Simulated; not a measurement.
Ba4Ta2O9: field gradients at two levels of theory

Cell: a Materials Project structure (computed, not necessarily an observed phase), taken as it stands.

```cif
data_structure
_symmetry_space_group_name_H-M 'P 1'
_symmetry_Int_Tables_number 1
_cell_length_a 6.2648
_cell_length_b 6.2648
_cell_length_c 15.9312
_cell_angle_alpha 90.000
_cell_angle_beta 90.000
_cell_angle_gamma 120.000
_cell_volume 541.50
loop_
_atom_site_label
_atom_site_type_symbol
_atom_site_fract_x
_atom_site_fract_y
_atom_site_fract_z
_atom_site_occupancy
Ba1 Ba 0.33333 0.66667 0.53217 1
Ba2 Ba 0.33333 0.66667 0.79472 1
Ba3 Ba 0.33333 0.66667 0.29472 1
Ba4 Ba 0.33333 0.66667 0.03217 1
Ba5 Ba 0.66667 0.33333 0.70528 1
Ba6 Ba 0.66667 0.33333 0.20528 1
Ba7 Ba 0.66667 0.33333 0.96783 1
Ba8 Ba 0.66667 0.33333 0.46783 1
Ta9 Ta 0.00000 0.00000 0.65254 1
Ta10 Ta 0.00000 0.00000 0.84746 1
Ta11 Ta 0.00000 0.00000 0.15254 1
Ta12 Ta 0.00000 0.00000 0.34746 1
O13 O 0.00000 0.76495 0.25000 1
O14 O 0.03634 0.74230 0.90246 1
O15 O 0.25771 0.96366 0.40246 1
O16 O 0.03634 0.29404 0.40246 1
O17 O 0.00000 0.23505 0.75000 1
O18 O 0.23505 0.23505 0.25000 1
O19 O 0.25771 0.29404 0.90246 1
O20 O 0.70596 0.96366 0.90246 1
O21 O 0.29404 0.25771 0.59754 1
O22 O 0.23505 0.00000 0.75000 1
O23 O 0.70596 0.74230 0.40246 1
O24 O 0.29404 0.03634 0.09754 1
O25 O 0.74230 0.70596 0.09754 1
O26 O 0.76495 0.76495 0.75000 1
O27 O 0.96366 0.70596 0.59754 1
O28 O 0.74230 0.03634 0.59754 1
O29 O 0.76495 0.00000 0.25000 1
O30 O 0.96366 0.25771 0.09754 1
```

Atoms are numbered from 1 in the order listed; like atoms form one site, named after its first atom.

First run. All values are calculated (DFT, PBE, plane waves and PAW, scalar-relativistic, 420 eV cutoff, Γ-centred 4×4×2 k-points, Fermi–Dirac smearing 0.02 eV), not measured.

```csv
site,atom,V_zz (10²¹ V/m²),η
Ba1,1,6.73,0.00
Ba2,2,17.46,0.00
Ta,9,7.37,0.00
O13,13,-3.72,0.43
O14,14,-1.63,0.43
```

Second run. The same atoms and settings, except that the functional is r2SCAN and the cutoff is 500 eV.

Q: What does the second run give?

A: 

```tsv
site	atom	V_zz	η	change of V_zz
Ba1	1	7.03	0.00	+0.30
Ba2	2	18.18	0.00	+0.72
Ta	9	7.41	0.00	+0.04
O13	13	-3.93	0.51	-0.21
O14	14	-1.68	0.49	-0.05
```

The largest change of V_zz is on Ba2, from 17.46 to 18.18. In per cent, |V_zz| changes by +4 to +5 on Ba, +1 on Ta, +3 to +6 on O (all sites that start above 0.5).

Without spin–orbit coupling the gradients at and beside Ta can be off by some per cent, at some sites by more. With these PAW files V_zz is typically within 2 to 3 % of all-electron values, but misses above 10 % occur on Ta.
For the second run: The largest force is 0.5 eV/Å, so the atoms aren't at the calculated equilibrium and relaxing them would move these values.

Of two timed runs behind this (inputs of 30 atoms), the shorter needed 65 s of wall time and the longer 2 min, on one thread of Arm Neoverse V2. Launch command: `dft run input.yaml --threads 1 --pin off --max-ram 2560MiB --backend cpu --events-out ev --progress --plain --runs-dir out`. The hosts were shared with other jobs. The program was a development build.
